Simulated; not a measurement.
Ca$_{3}$TlN: ab initio molecular dynamics

These are results of DFT PBE, scalar-relativistic, plane waves, PAW, not measurements. The runs took a 420 eV cutoff, a shifted (0.5, 0.5, 0.5 steps) 2×2×2 mesh and Fermi–Dirac smearing (0.13 eV). The mesh is coarse. Spin–orbit coupling is left out, which matters for the heavy elements here. No spin polarisation.

20 atoms, starting at 1.04 times the perfect crystal's volume (space group Pm-3m); Langevin thermostat at 1500 K (friction 0.02 fs⁻¹), fixed cell; 99 steps of 2 fs. The run is short and not equilibrated. The crystal has no gap, and so coarse a mesh can leave errors of tens of meV/atom and of a GPa or more.

First frame:

```xyz
20
Lattice="-5.0128 5.0128 5.0128 5.0128 -5.0128 5.0128 5.0128 5.0128 -5.0128" Properties=species:S:1:pos:R:3 pbc="T T T"
Ca    2.8471    2.3736    5.2167
Ca    2.5289    2.3334    0.1838
Ca    7.6101    2.3074    0.1554
Ca   -2.4723    2.5219    5.1757
Ca    2.5218   -0.0576    2.6979
Ca   -2.4786    4.7725    2.5485
Ca    2.5762    5.0220    2.5467
Ca    2.5369    4.9182   -2.3743
Ca    5.1480    2.5445    2.4631
Ca    4.9312    2.3769   -2.3026
Ca    5.0843   -2.5459    2.5991
Ca    0.0906    2.4549    2.6201
Tl   -0.0464    4.8869    5.0911
Tl    4.9993   -0.0871    4.9010
Tl    5.0485    4.8077   -0.1097
Tl    0.1648    0.2639    0.1707
N     2.4712    2.4439    2.6194
N    -2.4165    7.2275    2.6795
N     7.5323    2.3623   -2.1932
N     7.4046    2.3642    2.6024
```

```
Mean temperature over the second half                                                                                                                                                     : 1650 K
Mean pressure over the second half (kinetic part included)                                                                                                                                : 2.3 GPa
Mean potential energy above the perfect crystal (relaxed, at volume ratio 1; besides heat the difference comes from the volume, 4 % larger; the free energy holds the electrons' entropy) : 195 meV/atom
Mean-square drift of Ca from first to last step (mean shift of all atoms removed)                                                                                                         : 0.12 Å²
Mean-square drift of N from first to last step (mean shift of all atoms removed)                                                                                                          : 0.24 Å²
Mean-square drift of Tl from first to last step (mean shift of all atoms removed)                                                                                                         : 0.19 Å²
```

Pair distribution functions g(r), second half of the run, up to half the cell's height:

```tsv
r (Å)	Ca-Ca	Ca-N	Ca-Tl
1.95	0.0	0.0	0.0
2.05	0.0	0.7	0.0
2.15	0.0	3.7	0.0
2.25	0.0	4.3	0.0
2.35	0.0	5.8	0.0
2.45	0.0	4.3	0.0
2.55	0.0	3.8	0.0
2.65	0.0	3.4	0.0
2.75	0.0	2.5	0.0
2.85	0.0	1.4	0.2
2.95	0.2	0.8	1.1
3.05	0.7	0.7	1.7
3.15	1.4	0.3	2.0
3.25	1.6	0.3	3.0
3.35	2.7	0.2	4.2
3.45	3.4	0.0	3.7
```

Along the run (potential energy from its first value; pressure with the kinetic part):

```csv
t (fs),T (K),ΔE_pot (meV/atom),P (GPa)
0.0,1425,0.0,-0.1
8.0,1121,4.2,-0.1
16.0,1202,21.6,0.3
24.0,1348,31.9,0.4
32.0,1276,41.7,0.2
40.0,1030,59.4,0.3
48.0,1117,75.3,0.7
56.0,1184,83.8,1.0
64.0,1081,93.3,1.3
72.0,1160,100.4,1.6
80.0,1339,107.7,1.9
88.0,1305,115.7,1.8
96.0,1258,128.8,2.0
104.0,1228,137.2,2.2
112.0,1535,112.9,2.1
120.0,1810,97.5,2.1
128.0,1866,104.6,2.2
136.0,2149,97.0,2.0
144.0,1763,121.2,1.9
152.0,1685,173.2,2.5
160.0,1415,213.0,3.0
168.0,1399,196.9,2.8
176.0,1750,172.6,2.7
184.0,1580,155.4,2.4
192.0,1850,140.7,2.3
```

Cost: 1 run of about 51 core-minutes (earlier runs that led there not counted), on Arm Neoverse V1 (shared hosts).